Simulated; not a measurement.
# One atom moved over a plane in SnS2

Level of theory: DFT PBE+D3(BJ), scalar-relativistic, plane waves, PAW. Cutoff 420 eV, Γ-centred 6×6×4 k-points, Gaussian smearing of 0.05 eV. The mesh is coarse. No spin polarisation. Energies are free energies at this smearing, counted from the undisturbed cell; pressure is positive in compression.

Reference structure (as given, not relaxed at this level; it stands at 6.3 GPa):

```
Sn S
1.0
     3.59830    0.00000    0.00000
    -1.79915    3.11622    0.00000
     0.00000    0.00000    5.49400
Sn S
1 2
Direct
  0.00000 0.00000 0.00000
  0.66667 0.33333 0.26390
  0.33333 0.66667 0.73610
```

Atom 2 (S) is moved by p along (0.707, 0.707, 0.000) and q along (0.000, 0.000, 1.000) (Å), all else fixed. Points are written (p, q).

Energy above the undisturbed cell in eV/cell (a dash: not computed):

```
 p \ q  -0.600  -0.300  0.000  0.300  0.600
-0.600    8.67    3.75   1.29      ?   1.24
-0.300    3.62    1.30   0.28   0.42   1.13
 0.000    2.39    0.68   0.00   0.31   1.10
 0.300       ?    1.13   0.21   0.40      ?
 0.600       ?    2.23   0.72   0.63   1.19
```

Question: Fill in the withheld energies.

Answer: (-0.600, 0.300): 0.80; (0.300, -0.600): 3.26; (0.300, 0.600): 1.12; (0.600, -0.600): 5.41.

Cost: 25 runs of about 2.7 core-minutes in all, on Intel Xeon Platinum 8259CL (Skylake/Cascade Lake) (shared hosts).